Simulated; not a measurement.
Cell and atoms are relaxed with the symmetry kept. Start:

```xyz
5
Lattice="4.2957 0.0000 0.0000 -2.1478 3.7202 0.0000 0.0000 0.0000 6.7653" Properties=species:S:1:pos:R:3 pbc="T T T"
Mg    0.0000    0.0000    0.0000
Mg    0.0000    2.4801    4.3392
Mg    2.1478    1.2401    2.4261
As    0.0000    2.4801    1.5610
As    2.1478    1.2401    5.2043
```

The calculation used DFT PBE+D3(BJ), scalar-relativistic, plane waves, PAW.

Settings: cutoff 420 eV, Γ-centred mesh 9×9×4 on the computed 5-atom cell, Gaussian smearing of 0.02 eV; no spin polarisation.

Task: What does it relax to?

Result: The volume goes down by 1.06 Å³/atom to 20.56 Å³/atom, and the energy falls by 9.2 meV/atom. Final structure:
```cif
data_structure
_symmetry_space_group_name_H-M 'P-3m1'
_symmetry_Int_Tables_number 164
_cell_length_a 4.2302
_cell_length_b 4.2302
_cell_length_c 6.6341
_cell_angle_alpha 90.000
_cell_angle_beta 90.000
_cell_angle_gamma 120.000
_cell_volume 102.81
loop_
_atom_site_label
_atom_site_type_symbol
_atom_site_symmetry_multiplicity
_atom_site_Wyckoff_symbol
_atom_site_fract_x
_atom_site_fract_y
_atom_site_fract_z
_atom_site_occupancy
Mg1 Mg 1 a 0.00000 0.00000 0.00000 1
Mg2 Mg 2 d 0.33333 0.66667 0.64109 1
As1 As 2 d 0.33333 0.66667 0.22814 1
```

Cost: 1 run of about 0.83 core-minutes, on Arm Neoverse V1 (shared hosts).